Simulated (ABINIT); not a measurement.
# LaBi (Fm-3m) in ABINIT: notebook

Aim: see how the results for LaBi move with the level of theory and the settings. Levels: LDA-PZ, SOGGA. Tasks: band structure.

Everything below comes from runs of ABINIT 10.8.3 (patched build). Logs are shortened: lines on timing, memory, paths and dates and some standing lists are left out, and cuts for length are marked. The log counts tension as positive stress, the text compression.

## Step 1: The crystal as given

It takes space group Fm-3m (No. 225, cubic). The conventional cell has a = 6.565 Å, b = 6.565 Å, c = 6.565 Å, α = 90.00°, β = 90.00°, γ = 90.00°. Bi (site symmetry m-3m) is surrounded by 6 La at 3.28 Å. La (site symmetry m-3m) has 6 Bi at 3.28 Å as nearest neighbours.

## Step 2: Band structure, LDA-PZ

run.abi reads:

```
# Datasets: ground state, then fixed potential
ndtset 2

# Pseudopotentials
pp_dirpath "./"
pseudos "Bi.LDA_PW-JTH.xml, La.LDA_PW-JTH.xml"

# Structure
acell 3*1.0 Angstrom
rprim
     0.0000000000     3.2825000000     3.2825000000
     3.2825000000     0.0000000000     3.2825000000
     3.2825000000     3.2825000000     0.0000000000
ntypat 2
znucl 83 57
natom 2
typat 1 2
xcart
     3.2825000000     3.2825000000     3.2825000000
     0.0000000000     0.0000000000     0.0000000000 Angstrom

# Plane-wave basis
ecut 25.0
pawecutdg 47.0

# Exchange and correlation
ixc 2

# Bands and occupations
occopt 3
tsmear 0.00183747

# SCF cycle
nstep 100

# Output
iomode 3
prtwf 0
prteig 0
prtebands 0
enunit 1
prtden1 1

# Dataset 1
kptopt1 1
ngkpt1 7 7 7
nshiftk1 1
shiftk1 0.0 0.0 0.0
nband1 20
tolvrs1 1.0e-9

# Dataset 2: bands along G-X-W-K-G-L-U-W-L-K
iscf2 -2
getden2 1
nband2 24
nbdbuf2 2
tolwfr2 1.0e-12
kptopt2 -9
ndivsm2 6
prteig2 1
kptbounds2
     0.0000000000     0.0000000000     0.0000000000
     0.5000000000     0.0000000000     0.5000000000
     0.5000000000     0.2500000000     0.7500000000
     0.3750000000     0.3750000000     0.7500000000
     0.0000000000     0.0000000000     0.0000000000
     0.5000000000     0.5000000000     0.5000000000
     0.6250000000     0.2500000000     0.6250000000
     0.5000000000     0.2500000000     0.7500000000
     0.5000000000     0.5000000000     0.5000000000
     0.3750000000     0.3750000000     0.7500000000
```

Potentials or basis: JTH PAW LDA v2.0.

The run is started by

```
abinit run.abi > log 2>&1
```

run.abo:

```text
.Version 10.8.3 of ABINIT
 DATASET    1 : space group Fm -3 m (#225); Bravais cF (face-center cubic)
================================================================================
 Values of the parameters that define the memory need for DATASET  1.
     intxc =       0    ionmov =       0      iscf =      17    lmnmax =      32
     lnmax =       8     mgfft =      40  mpssoang =       4    mqgrid =    3001
     natom =       2  nloc_mem =       2    nspden =       1   nspinor =       1
    nsppol =       1      nsym =      48    n1xccc =       1    ntypat =       2
    occopt =       3   xclevel =       1
       mpw =        2863          nfft =       64000          nkpt =          20
 PAW method is used; the additional fine FFT grid is defined by:
   mgfftf=        60    nfftf =    216000
================================================================================
================================================================================

 DATASET    2 : space group Fm -3 m (#225); Bravais cF (face-center cubic)
================================================================================
 Values of the parameters that define the memory need for DATASET  2.
     intxc =       0    ionmov =       0      iscf =      -2    lmnmax =      32
     lnmax =       8     mgfft =      40  mpssoang =       4    mqgrid =    3001
     natom =       2  nloc_mem =       2    nspden =       1   nspinor =       1
    nsppol =       1      nsym =      48    n1xccc =       1    ntypat =       2
    occopt =       3   xclevel =       1
       mpw =        2869          nfft =       64000          nkpt =         103
 PAW method is used; the additional fine FFT grid is defined by:
   mgfftf=        60    nfftf =    216000
================================================================================
================================================================================

--------------------------------------------------------------------------------
------------- Echo of variables that govern the present computation ------------
--------------------------------------------------------------------------------
 -outvars: echo values of preprocessed input variables --------
            acell      1.8897261259E+00  1.8897261259E+00  1.8897261259E+00 Bohr
              amu      2.08980370E+02  1.38905500E+02
             ecut      2.50000000E+01 Hartree
           enunit           1
           getden1          0
           getden2          1
             iscf1         17
             iscf2         -2
                       outvar_i_n : Printing only first  50 k-points.
              ixc           2
           jdtset        1    2
                       outvar_i_n : Printing only first  50 k-points.
           kptopt1          1
           kptopt2         -9
         kptrlatt        7    0    0      0    7    0      0    0    7
          kptrlen1     6.14068246E+01
          kptrlen2     3.00000000E+01
            natom           2
            nband1         20
            nband2         24
           nbdbuf1          0
           nbdbuf2          2
           ndtset           2
           ndivsm1          0
           ndivsm2          6
            ngfft          40      40      40
          ngfftdg          60      60      60
             nkpt1         20
             nkpt2        103
            nstep         100
             nsym          48
           ntypat           2
           occopt           3
        pawecutdg      4.70000000E+01 Hartree
        prtebands           0
           prteig1          0
           prteig2          1
            prtwf           0
            rprim      0.0000000000E+00  3.2825000000E+00  3.2825000000E+00
                       3.2825000000E+00  0.0000000000E+00  3.2825000000E+00
                       3.2825000000E+00  3.2825000000E+00  0.0000000000E+00
           shiftk1     0.00000000E+00  0.00000000E+00  0.00000000E+00
           shiftk2     5.00000000E-01  5.00000000E-01  5.00000000E-01
          spgroup         225
           tolvrs1     1.00000000E-09
           tolvrs2     0.00000000E+00
[... 254 lines left out ...]
 Unit cell volume ucvol=  4.7735426E+02 bohr^3
 Angles (23,13,12)=  6.00000000E+01  6.00000000E+01  6.00000000E+01 degrees

 Coarse grid specifications (used for wave-functions):

 getcut: wavevector=  0.0000  0.0000  0.0000  ngfft=  40  40  40
         ecut(hartree)=     25.000   => boxcut(ratio)=   2.02585

 Fine grid specifications (used for densities):

 getcut: wavevector=  0.0000  0.0000  0.0000  ngfft=  60  60  60
         ecut(hartree)=     47.000   => boxcut(ratio)=   2.21625

 getcut : COMMENT -
  Note that boxcut > 2.2 ; recall that boxcut=Gcut(box)/Gcut(sphere) = 2
  is sufficient for exact treatment of convolution.
  Such a large boxcut is a waste : you could raise ecut
  e.g. ecut=   57.713187 Hartrees makes boxcut=2

--------------------------------------------------------------------------------

================================================================================
 Non-SCF case, kpt    1 (  0.00000  0.00000  0.00000), residuals and eigenvalues=
  8.23E-13  3.90E-13  5.30E-13  5.24E-13  7.33E-13  3.98E-13  9.64E-13  7.00E-13
  7.94E-13  4.19E-13  7.80E-13  4.67E-13  3.32E-13  9.21E-13  3.72E-13  8.01E-13
  5.16E-13  5.00E-13  7.09E-13  6.68E-13  8.87E-13  8.52E-13  1.21E-08  5.54E-13
 -1.0259E+00 -6.1668E-01 -6.1668E-01 -6.1476E-01 -6.1476E-01 -6.1476E-01
 -4.2221E-01 -4.2221E-01 -4.2221E-01 -2.1080E-01  1.8588E-01  1.8588E-01
  1.8588E-01  2.2151E-01  2.2151E-01  2.2151E-01  2.4061E-01  2.5199E-01
  2.5199E-01  2.5404E-01  2.5404E-01  2.5404E-01  2.7454E-01  2.8631E-01
 Non-SCF case, kpt    2 (  0.02941  0.00000  0.02941), residuals and eigenvalues=
  5.04E-13  6.24E-13  6.56E-13  7.68E-13  6.60E-13  9.66E-13  9.70E-13  5.55E-13
  9.85E-13  4.77E-13  9.96E-13  9.33E-13  8.21E-13  5.41E-13  8.02E-13  6.10E-13
  7.11E-13  6.78E-13  4.06E-13  6.75E-13  9.29E-13  4.76E-13  2.33E-08  1.04E-06
 -1.0258E+00 -6.1670E-01 -6.1668E-01 -6.1477E-01 -6.1477E-01 -6.1477E-01
[... 797 lines left out ...]
  4.82E-13  2.48E-13  2.55E-13  8.49E-13  9.80E-13  4.19E-13  4.33E-13  2.03E-13
  4.40E-13  9.91E-13  4.59E-13  1.63E-13  5.32E-13  5.09E-13  3.45E-11  3.13E-08
 -1.0251E+00 -6.1700E-01 -6.1650E-01 -6.1476E-01 -6.1449E-01 -6.1442E-01
 -4.2952E-01 -4.2790E-01 -4.2318E-01 -1.8553E-01  1.0053E-01  1.2052E-01
  1.3657E-01  2.1711E-01  2.4499E-01  2.4542E-01  2.4898E-01  2.5027E-01
  2.5269E-01  2.5486E-01  2.6758E-01  2.9801E-01  3.1611E-01  3.3079E-01
 Non-SCF case, kpt  103 (  0.37500  0.37500  0.75000), residuals and eigenvalues=
  4.53E-13  9.46E-13  5.33E-13  5.00E-13  9.46E-13  8.37E-13  5.03E-13  4.98E-13
  7.20E-13  2.90E-13  9.26E-13  3.93E-13  5.99E-13  3.65E-13  7.80E-13  4.14E-13
  7.00E-13  6.36E-13  7.93E-13  7.21E-13  7.54E-13  7.77E-13  5.96E-09  2.78E-08
 -1.0251E+00 -6.1693E-01 -6.1645E-01 -6.1478E-01 -6.1447E-01 -6.1441E-01
 -4.2890E-01 -4.2841E-01 -4.2352E-01 -1.8699E-01  1.0707E-01  1.1994E-01
  1.4001E-01  2.1208E-01  2.4524E-01  2.4590E-01  2.4897E-01  2.5011E-01
  2.5268E-01  2.5530E-01  2.6667E-01  3.0068E-01  3.1918E-01  3.2872E-01

--- !ResultsGS
iteration_state: {dtset: 2, }
comment   : Summary of ground state results
lattice_vectors:
- [  0.0000000,   6.2030260,   6.2030260, ]
- [  6.2030260,   0.0000000,   6.2030260, ]
- [  6.2030260,   6.2030260,   0.0000000, ]
lattice_lengths: [   8.77240,    8.77240,    8.77240, ]
lattice_angles: [ 60.000,  60.000,  60.000, ] # degrees, (23, 13, 12)
lattice_volume:   4.7735426E+02
convergence: {deltae:  0.000E+00, res2:  0.000E+00, residm:  9.998E-13, diffor:  0.000E+00, }
etotal    :  -1.04627922E+02
entropy   :   0.00000000E+00
fermie    :   1.74962127E-01
cartesian_stress_tensor: null
pressure_GPa: null
xred      :
- [  5.0000E-01,   5.0000E-01,   5.0000E-01, Bi]
- [  0.0000E+00,   0.0000E+00,   0.0000E+00, La]
cartesian_forces: null
force_length_stats: {min: null, max: null, mean: null, }
...

 Integrated electronic density in atomic spheres:
 ------------------------------------------------
 Atom  Sphere_radius  Integrated_density
    1        2.41231         12.34958360
    2        2.51647          7.87547201

================================================================================

 ----iterations are completed or convergence reached----

 Mean square residual over all n,k,spin=   63.496E-14; max=  99.984E-14
 reduced coordinates (array xred) for    2 atoms
       0.500000000000      0.500000000000      0.500000000000
       0.000000000000      0.000000000000      0.000000000000

 cartesian coordinates (angstrom) at end:
    1      3.28250000000000     3.28250000000000     3.28250000000000
    2      0.00000000000000     0.00000000000000     0.00000000000000
 length scales=  1.889726125908  1.889726125908  1.889726125908 bohr
              =  1.000000000000  1.000000000000  1.000000000000 angstroms
 Eigenvalues (   eV  ) for nkpt= 103  k points:
 kpt#   1, nband= 24, wtk=  1.00000, kpt=  0.0000  0.0000  0.0000 (reduced coord)
 -27.91484  -16.78063  -16.78063  -16.72857  -16.72857  -16.72857  -11.48880  -11.48880
 -11.48880   -5.73608    5.05803    5.05803    5.05803    6.02751    6.02751    6.02751
   6.54739    6.85688    6.85688    6.91265    6.91265    6.91265    7.47070    7.79079
 kpt#   2, nband= 24, wtk=  1.00000, kpt=  0.0294  0.0000  0.0294 (reduced coord)
 -27.91465  -16.78134  -16.78077  -16.72877  -16.72869  -16.72869  -11.49094  -11.48949
 -11.48949   -5.72504    4.92631    5.03016    5.03016    5.99871    6.06126    6.06126
   6.56300    6.84348    6.85818    6.91457    6.91457    6.93102    7.43595    7.80228
 kpt#   3, nband= 24, wtk=  1.00000, kpt=  0.0588  0.0000  0.0588 (reduced coord)
 -27.91410  -16.78267  -16.78068  -16.72890  -16.72847  -16.72847  -11.49724  -11.49154
 -11.49154   -5.69287    4.60475    4.95886    4.95886    5.92230    6.14862    6.14862
   6.60089    6.82134    6.85605    6.92052    6.92052    6.96799    7.42915    7.83726
 kpt#   4, nband= 24, wtk=  1.00000, kpt=  0.0882  0.0000  0.0882 (reduced coord)
 -27.91321  -16.78466  -16.78050  -16.72912  -16.72807  -16.72807  -11.50736  -11.49491
 -11.49491   -5.64233    4.20844    4.86710    4.86710    5.81592    6.26226    6.26226
   6.64629    6.80060    6.84735    6.93091    6.93091    7.01315    7.46577    7.89754
 kpt#   5, nband= 24, wtk=  1.00000, kpt=  0.1176  0.0000  0.1176 (reduced coord)
[... 381 lines left out ...]
 -11.49487   -4.95069    2.33616    3.29022    3.53086    6.17576    6.64153    6.66056
   6.78713    6.82039    6.87728    6.91860    7.36840    7.98201    8.32593    9.34984
 kpt# 101, nband= 24, wtk=  1.00000, kpt=  0.4000  0.4000  0.7000 (reduced coord)
 -27.89587  -16.79113  -16.77842  -16.72793  -16.72191  -16.71960  -11.71323  -11.61753
 -11.50521   -5.00224    2.53750    3.29063    3.62251    6.04575    6.66088    6.66216
   6.77938    6.81500    6.87645    6.92560    7.31831    8.04150    8.45367    9.16991
 kpt# 102, nband= 24, wtk=  1.00000, kpt=  0.3875  0.3875  0.7250 (reduced coord)
 -27.89562  -16.78931  -16.77593  -16.72849  -16.72126  -16.71924  -11.68789  -11.64364
 -11.51526   -5.04861    2.73543    3.27950    3.71627    5.90774    6.66654    6.67810
   6.77517    6.81026    6.87602    6.93510    7.28128    8.10921    8.60184    9.00114
 kpt# 103, nband= 24, wtk=  1.00000, kpt=  0.3750  0.3750  0.7500 (reduced coord)
 -27.89550  -16.78740  -16.77434  -16.72911  -16.72060  -16.71888  -11.67109  -11.65773
 -11.52459   -5.08820    2.91365    3.26372    3.80997    5.77106    6.67322    6.69120
   6.77476    6.80588    6.87581    6.94711    7.25638    8.18199    8.68539    8.94504

== END DATASET(S) ==============================================================
================================================================================

 -outvars: echo values of variables after computation  --------
            acell      1.8897261259E+00  1.8897261259E+00  1.8897261259E+00 Bohr
           etotal1    -1.0462792208E+02
            fcart1    -0.0000000000E+00 -0.0000000000E+00 -0.0000000000E+00
                      -0.0000000000E+00 -0.0000000000E+00 -0.0000000000E+00
            rprim      0.0000000000E+00  3.2825000000E+00  3.2825000000E+00
                       3.2825000000E+00  0.0000000000E+00  3.2825000000E+00
                       3.2825000000E+00  3.2825000000E+00  0.0000000000E+00
           strten1     5.7963914305E-05  5.7963914305E-05  5.7963914305E-05
                       0.0000000000E+00  0.0000000000E+00  0.0000000000E+00
           xangst      3.2825000000E+00  3.2825000000E+00  3.2825000000E+00
                       0.0000000000E+00  0.0000000000E+00  0.0000000000E+00
             xred      5.0000000000E-01  5.0000000000E-01  5.0000000000E-01
                       0.0000000000E+00  0.0000000000E+00  0.0000000000E+00
 Calculation completed.
```

It took 6.1 min on 1 thread of Arm Neoverse V1, shared host; peak memory 0.25 GiB.

What came out:

```yaml
Free_energy: -2847.0708 eV
Band_gap_on_the_k_mesh: none (metal or under the smearing width)
Valence_electrons_inside_the_program's_atomic_spheres: Bi 12.35; La 7.88
```

Levels at the corners of the path, in eV from the Fermi level:
| point | band 11 | band 12 | band 13 | band 14 | band 15 | band 16 |
| --- | --- | --- | --- | --- | --- | --- |
| Γ | 0.30 | 0.30 | 0.30 | 1.27 | 1.27 | 1.27 |
| X | -1.53 | -0.22 | -0.22 | -0.19 | 1.95 | 1.98 |
| W | -1.74 | -1.39 | -1.39 | 1.63 | 1.63 | 1.99 |
| K | -1.85 | -1.50 | -0.95 | 1.01 | 1.91 | 1.93 |
| Γ | 0.30 | 0.30 | 0.30 | 1.27 | 1.27 | 1.27 |
| L | -3.26 | -1.60 | -1.60 | 1.72 | 1.92 | 1.92 |
| U | -1.85 | -1.50 | -0.95 | 1.01 | 1.91 | 1.93 |
| W | -1.74 | -1.39 | -1.39 | 1.63 | 1.63 | 1.99 |
| L | -3.26 | -1.60 | -1.60 | 1.72 | 1.92 | 1.92 |
| K | -1.85 | -1.50 | -0.95 | 1.01 | 1.91 | 1.93 |

Caveat: the cutoff is too short for stress, so the log's stress isn't used; spin-orbit coupling is left out, which moves the levels of the heavy elements.

## Step 3: Band structure, SOGGA

Changes to run.abi since step 2:

```diff
@@ -5,3 +5,3 @@
 pp_dirpath "./"
-pseudos "Bi.LDA_PW-JTH.xml, La.LDA_PW-JTH.xml"
+pseudos "Bi.GGA_PBE-JTH.xml, La.GGA_PBE-JTH.xml"
 
@@ -18,4 +18,4 @@
 xcart
-     3.2825000000     3.2825000000     3.2825000000
-     0.0000000000     0.0000000000     0.0000000000 Angstrom
+     6.2030260041     6.2030260041     6.2030260041
+     0.0000000000     0.0000000000     0.0000000000
 
@@ -26,3 +26,3 @@
 # Exchange and correlation
-ixc 2
+ixc -150130
 
@@ -30,3 +30,3 @@
 occopt 3
-tsmear 0.00183747
+tsmear 0.05 eV
 
@@ -40,3 +40,2 @@
 prtebands 0
-enunit 1
 prtden1 1
@@ -58,3 +57,3 @@
 kptopt2 -9
-ndivsm2 6
+ndivsm2 8
 prteig2 1
```

Potentials or basis: JTH PAW PBE v2.0.

The run is started by

```
abinit run.abi > log 2>&1
```

It took 7.3 min on 1 thread of Arm Neoverse V1, shared host; peak memory 0.32 GiB.

It converged, with:

```
Free energy                                           : -2835.0578 eV
Pressure                                              : -1.0 GPa
Band gap on the k mesh                                : none (metal or under the smearing width)
Valence electrons inside the program's atomic spheres : Bi 12.32; La 7.87
```

Levels at the corners of the path, in eV from the Fermi level:
| point | band 11 | band 12 | band 13 | band 14 | band 15 | band 16 |
| --- | --- | --- | --- | --- | --- | --- |
| Γ | 0.34 | 0.34 | 0.34 | 1.24 | 1.24 | 1.24 |
| X | -1.60 | -0.28 | -0.22 | -0.22 | 2.09 | 2.13 |
| W | -1.75 | -1.45 | -1.45 | 1.71 | 1.71 | 2.14 |
| K | -1.89 | -1.57 | -0.96 | 1.00 | 2.05 | 2.07 |
| Γ | 0.34 | 0.34 | 0.34 | 1.24 | 1.24 | 1.24 |
| L | -3.32 | -1.61 | -1.61 | 1.79 | 2.06 | 2.06 |
| U | -1.89 | -1.57 | -0.96 | 1.00 | 2.05 | 2.07 |
| W | -1.75 | -1.45 | -1.45 | 1.71 | 1.71 | 2.14 |
| L | -3.32 | -1.61 | -1.61 | 1.79 | 2.06 | 2.06 |
| K | -1.89 | -1.57 | -0.96 | 1.00 | 2.05 | 2.07 |

Caveat: the PAW data sets were made with another functional, which shifts forces and pressure a little; spin-orbit coupling is left out, which moves the levels of the heavy elements.
